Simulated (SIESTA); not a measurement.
Runs of SIESTA 5.4.2 on YN. It takes space group Fm-3m (No. 225, cubic). Conventional cell: a = 4.877 Å, b = 4.877 Å, c = 4.877 Å, α = 90.00°, β = 90.00°, γ = 90.00°. Y (site symmetry m-3m) is surrounded by 6 N at 2.44 Å. N (site symmetry m-3m) is surrounded by 6 Y at 2.44 Å. 

```tsv
task	level	potentials or basis	cell	k mesh	broadening (eV)	window from (eV)	window to (eV)	energy points	k mesh for the DOS	grid cutoff	energy shift	gap on the mesh (eV)	pressure (GPa)	largest force (eV/Å)
band structure	B86bPBE	PseudoDojo 0.4 standard (PBE files), SZP (energy shift 0.01 Ry)	atoms moved at random, drawn with an rms of 0.15 Å	9 × 9 × 9	-	-	-	-	-	800 Ry	0.01 Ry	none	4.3	0.13
density of states	vdW-DF-cx	PseudoDojo 0.5 standard (PBE files), TZP (energy shift 0.002 Ry; radii capped at 9.5 bohr)	as given	9 × 9 × 9	0.05 eV	-10 eV	15 eV	301	14 × 14 × 14	800 Ry	0.002 Ry	0.09	-1.0	-
relaxation of cell and atoms	vdW-DF	SPMS 1.0 NC or PseudoDojo by element (PBE files), TZ (energy shift 0.002 Ry)	relaxed	7 × 7 × 7	-	-	-	-	-	1200 Ry	0.002 Ry	(a)	0.0	-
single point	WC	SG15 1.2 NC or PseudoDojo by element (PBE files), SZP (energy shift 0.005 Ry)	atoms moved at random, drawn with an rms of 0.1 Å	9 × 9 × 9	-	-	-	-	-	800 Ry	0.005 Ry	0.42	1.6	0.62
```

Alike in all rows: no spin polarisation; smearing fermi-dirac 0.05 eV.

Q: Fill in the values left out.

A: (a) 0.39.

Caveats: the potentials were made for another functional, which shifts forces and pressure; the basis of atomic orbitals isn't converged, which shifts pressures, moduli and gaps; an odd mesh through Γ misses points on the zone boundary, where band edges often lie (some runs); semicore shells carry a single zeta, which can move pressures by several GPa and volumes by a few percent (some runs); the basis has no polarisation orbitals (some runs).

A k mesh can miss the band edges, and the runs leave out spin-orbit coupling on Y.

A gap of «none» marks a metal or a gap under the smearing width.

Runs at the PBE level aren't shown here.

Cost: 4 timed runs behind this (inputs of 2 atoms) took 19 s to 6.4 min of wall time each, on one thread of various Arm Neoverse and Intel Xeon processors. For example: B86bPBE band structure, 19 s; WC single point, 30 s; vdW-DF cell relaxation, 6.4 min. Launch command of the longest: `siesta < YN.fdf > YN.out 2>&1`. The times give a sense of scale, and aren't a controlled comparison. The hosts were shared, so the times are rough.
